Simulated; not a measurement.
**AgCl (Chlorargyrite): the effect of functional**

Crystal: AgCl (Chlorargyrite).

```
CELL_PARAMETERS angstrom
0.00000 2.78864 2.78864
2.78864 0.00000 2.78864
2.78864 2.78864 0.00000
ATOMIC_POSITIONS crystal
Ag 0.00000 0.00000 0.00000
Cl 0.50000 0.50000 0.50000
```

The cell isn't the ideal one: volume scaled by 1.06.

Alike in all runs:

- Program: an electronic-structure code
- Task: single point
- Potentials or basis: all-electron LAPW, scalar-relativistic
- Cutoff: 209 eV (chosen from the basis error)
- Basis error allowed: 0.001 eV/atom
- k mesh: 8 × 8 × 8
- Occupations: fermi-dirac, width 0.05 eV
- Spin: no spin polarisation

| functional | gap on the mesh (eV) | pressure (GPa) |
| --- | --- | --- |
| LDA | ? | ? |
| PBEsol | 0.74 | -3.3 |
| r2SCAN | 1.48 | -0.8 |

Problem. What does the run with functional LDA give?

Solution. gap on the mesh 0.62 eV; pressure -6.2 GPa.

A k mesh can miss the band edges.

Runs at the PBE level aren't shown here.

Wall times with 2 atoms in the input: LDA single point, 9.3 s; PBEsol single point, 12 s; r2SCAN single point, 15 s. They ran on one thread of AMD EPYC 7R43 (Zen 3). The times give a sense of scale, and aren't a controlled comparison. The hosts were shared with other jobs. The program was a development build.
